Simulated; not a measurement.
**SeO2: field gradients at two levels of theory**

Cell: a COD entry whose atoms were relaxed with PBE, the cell held.

Space group Pmc2_1 (No. 26); a = 5.0710, b = 4.4832, c = 14.9672 Å.

```
site  Wyckoff  site symmetry       x       y       z
 Se1       2b            m..  0.5000  0.0392  0.0036
 Se3       2b            m..  0.5000  0.5108  0.2516
 Se5       2a            m..  0.0000  0.0982  0.6906
 Se7       2a            m..  0.0000  0.3415  0.4387
  O9       2b            m..  0.5000  0.5999  0.4853
 O11       4c              1  0.2499  0.6182  0.1705
 O15       2a            m..  0.0000  0.4748  0.3362
 O17       2a            m..  0.0000  0.0390  0.0886
 O19       4c              1  0.2510  0.0581  0.4202
 O23       2b            m..  0.5000  0.1532  0.2275
```

One atom of each set is listed.

First run. Computed with an electronic-structure code: DFT, PBE, plane waves and PAW, scalar-relativistic, 420 eV cutoff, Γ-centred 5×5×2 k-points, Fermi–Dirac smearing 0.02 eV.

| site | V_zz (10²¹ V/m²) | η |
| --- | --- | --- |
| Se1 | -36.3 | 0.24 |
| Se3 | -36.5 | 0.25 |
| Se5 | -36.8 | 0.23 |
| Se7 | -36.2 | 0.25 |
| O9 | 13.47 | 0.31 |
| O11 | 14.34 | 0.96 |
| O15 | 13.56 | 0.33 |
| O17 | 13.59 | 0.25 |
| O19 | 14.20 | 0.98 |
| O23 | 13.75 | 0.31 |

Second run. The same atoms and settings, except that the gradients are read without the response of the frozen cores to their surroundings (frozen_core: stored), which the first run includes.

**Question.** What does the second run give?

**Answer.** 

```csv
site,V_zz,η,change of V_zz
Se1,-34.8,0.23,+1.49
Se3,-35.0,0.24,+1.50
Se5,-35.3,0.23,+1.50
Se7,-34.7,0.24,+1.47
O9,13.86,0.31,+0.39
O11,14.71,0.96,+0.37
O15,13.94,0.33,+0.38
O17,13.98,0.25,+0.39
O19,14.57,0.98,+0.37
O23,14.14,0.31,+0.39
```

The largest change of V_zz is on Se5, from -36.8 to -35.3. In per cent, |V_zz| changes by -4 on Se, +3 on O (all sites that start above 0.5).

The database entry as given showed forces above 3 eV/Å or a pressure above 30 GPa, though relaxing it moves no atom far.

Cost: of two timed runs behind this (inputs of 24 atoms), the shorter needed 2.6 min of wall time and the longer 8.7 min, on one thread of Arm Neoverse V2. Launch command: `dft run input.yaml --threads 1 --pin off --max-ram 3072MiB --backend cpu --events-out ev --progress --plain --runs-dir out`. The hosts were shared with other jobs. The program was a development build.
